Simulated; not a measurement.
Input and command of a calculation (plane waves; scalar-relativistic PAW potentials unless the input names others):

```yaml
crystal:
  lattice:
    - [1.58988206, 0.0, 0.0]
    - [-0.79494103, 1.37687825, 0.0]
    - [0.0, 0.0, 8.06095659]
  atoms:
    - { symbol: W, position: [0.3333333333, 0.6666666667, 0.25] }
    - { symbol: W, position: [0.6666666667, 0.3333333333, 0.75] }
    - { symbol: Se, position: [0.3333333333, 0.6666666667, 0.6182912222] }
    - { symbol: Se, position: [0.6666666667, 0.3333333333, 0.1182912222] }
    - { symbol: Se, position: [0.3333333333, 0.6666666667, 0.8817087778] }
    - { symbol: Se, position: [0.6666666667, 0.3333333333, 0.3817087778] }
basis:
  ecutwfc: 420
kpoints:
  mp_grid: { grid: [12, 12, 4] }
hamiltonian:
  xc: pbe
  dispersion: d3bj
scf:
  occupations: { method: gaussian, width: 0.05 }
  max_iter: 80
output:
  forces: true
  eigenvalues: true
  stress: true
```

```bash
dft run input.yaml --threads 1 --pin off --max-ram 2560MiB --backend cpu --events-out ev --progress --plain --runs-dir out
```

Abridged log:
```
Pseudopotentials: kind: paw
Pseudopotential: W, paw, valence charge 14, recommended cutoff 420 eV (normal)
Pseudopotential: Se, paw, valence charge 16, recommended cutoff 420 eV (normal)
Functional definition: PBE
Crystal: 6 atoms, lattice volume = 17.646 Å³
Basis set: ecut = 420 eV, 357 PW (Γ), exchange–correlation on 24×24×108 points (8 copies of the dense FFT grid, shifted against one another)
Bands: 56, of which v1, the nominal top of the filled ones, is band 46 counted from 1 (45 counted from 0)
Symmetry: 24 space group operations
Space group: P63/mmc (ITA 194), of the structure as read, at distance tolerance 2.6e-5 Å
k-points: 57 of 576
Initial density: superposition of atomic densities (neutral atoms: chi_scale 0, normalization atom), corrected by the library's trained network
Initial wavefunctions: pseudopotential atomic-orbital guess
Functional: x = pbe(κ = 0.804, μ = 0.21951497), c = pbe(β = 0.06672455)
SCF iter   1: F=—  HF=-42465.990545 eV  |F-HF|=—  |Δ(HF+E_count)|=         —  Δρ=3.46e0  dr2=1.42e3  ethr=1.77e-3  ⟨swp⟩=42.6  Hψ=51019  notcnv=0  defer=113
SCF iter   2: F=—  HF=-42586.502464 eV  |F-HF|=—  |Δ(HF+E_count)|=    1.21e2  Δρ=2.83e0  dr2=4.24e3  ethr=1.77e-3  ⟨swp⟩=21.3  Hψ=44433  notcnv=0  defer=366  recentre
SCF iter   3: F=—  HF=-41879.730380 eV  |F-HF|=—  |Δ(HF+E_count)|=    7.07e2  Δρ=1.27e0  dr2=1.72e2  ethr=1.77e-3  ⟨swp⟩=19.2  Hψ=37159  notcnv=0  defer=398
SCF iter   4: F=—  HF=-41833.161485 eV  |F-HF|=—  |Δ(HF+E_count)|=    4.66e1  Δρ=3.96e-1  dr2=5.43e1  ethr=1.77e-3  ⟨swp⟩=13.8  Hψ=16944  notcnv=0  defer=248
automatic band count: iteration 4 solves 55 bands in place of 56: the levels show a gap, and the empty bands left out lie too high to hold charge; the band table lists the bands solved (type scf.n_extra_bands for more)
SCF iter   5: F=—  HF=-41819.747370 eV  |F-HF|=—  |Δ(HF+E_count)|=    1.34e1  Δρ=1.28e-1  dr2=6.55e0  ethr=1.77e-3  ⟨swp⟩=15.7  Hψ=20444  notcnv=0  defer=155
automatic band count: iteration 5 solves 56 bands in place of 55: the levels no longer show a gap clear of their residuals, so the SCF keeps every band
SCF iter   6: F=—  HF=-41818.298266 eV  |F-HF|=—  |Δ(HF+E_count)|=    1.45e0  Δρ=1.72e-2  dr2=2.44e-2  ethr=1.77e-3  ⟨swp⟩=7.2  Hψ=7613  notcnv=0  defer=237
SCF iter   7: F=—  HF=-41818.266297 eV  |F-HF|=—  |Δ(HF+E_count)|=   3.20e-2  Δρ=5.44e-3  dr2=3.85e-3  ethr=2.65e-5  ⟨swp⟩=6.0  Hψ=9724  notcnv=0  defer=221
SCF iter   8: F=—  HF=-41818.265737 eV  |F-HF|=—  |Δ(HF+E_count)|=   5.60e-4  Δρ=6.53e-4  dr2=3.75e-5  ethr=4.19e-6  ⟨swp⟩=3.5  Hψ=6526  notcnv=0  defer=220
SCF iter   9: F=—  HF=-41818.265772 eV  |F-HF|=—  |Δ(HF+E_count)|=   3.45e-5  Δρ=9.51e-5  dr2=1.58e-6  ethr=4.08e-8  ⟨swp⟩=6.3  Hψ=10938  notcnv=1  defer=219
SCF iter  10: F=—  HF=-41818.265772 eV  |F-HF|=—  |Δ(HF+E_count)|=   5.09e-7  Δρ=1.96e-5  dr2=1.58e-7  ethr=1.71e-9  ⟨swp⟩=6.0  Hψ=8489  notcnv=0  defer=218
SCF iter  11: F=-41818.265772 eV  HF=-41818.265772 eV  |F-HF|=7.28e-10  |Δ(HF+E_count)|=   2.43e-7  Δρ=1.79e-6  dr2=6.58e-10  ethr=1.09e-10  ⟨swp⟩=34.5  Hψ=36885  notcnv=0
SCF 1 converged in 11 iterations: F = -41818.265772 eV  dr2 = 6.58e-10
  Residual-converged pass: ⟨swp⟩=1.0  Hψ=3423  notcnv=0  max |occ|·‖R‖ = 4.7e-6 eV (tolerance 6.7e-6 eV) dr2=6.58e-10  dr2_onsite=3.12e-10  max |Δocc| = 5.8e-9
SCF converged after 11 iterations
Free energy (F): -41818.265772 eV
Harris-Foulkes:  -41818.265772 eV  (|F-HF|=7.28e-10)
Internal energy: -41818.265359 eV  (E = F + TS)
E sigma→0 (E₀):  -41818.265566 eV
Entropy (-TS):   -0.000413 eV (-0.069 meV/atom)
Fermi energy:    105.570217 eV
  E_disp       = -19.964789  (pairwise vdW)
--- Forces (eV/Å), atoms counted from 1 ---
  atom   1  W      0.00000000     0.00000000     0.00000000
  atom   2  W      0.00000000     0.00000000     0.00000000
  atom   3  Se     0.00000000     0.00000000  -321.57542929
  atom   4  Se     0.00000000     0.00000000  -321.57542929
  atom   5  Se     0.00000000     0.00000000   321.57542929
  atom   6  Se     0.00000000     0.00000000   321.57542929
--- Stress (GPa, compression-positive) ---
    14287.489180       0.000000       0.000000
        0.000000   14287.489180       0.000000
        0.000000       0.000000   14085.984736
  P = ⅓ Tr σ = 14220.3210 GPa (142203.210 kbar)
```

Question: The run was meant for a cell not far from equilibrium. What is wrong with this input?

Answer: The fault is a lattice far too small (lattice vectors times 0.529). Setting it back cures it. The run converged all the same, with an energy at zero smearing 138.5 eV/atom above the reference's, pressure 14220.32 GPa, largest force 321.575 eV/Å, no gap on the mesh, so convergence alone doesn't show that an input is right. A reference run of the cell with lattice vectors 3.0044 0.0000 0.0000; -1.5022 2.6019 0.0000; 0.0000 0.0000 15.2330 Å and the atoms in their places converged with pressure -1.08 GPa, largest force 2.357 eV/Å, no gap on the mesh.

The run took 18 s on 1 thread of Arm Neoverse V1, with other jobs on the host, peak memory 0.35 GiB.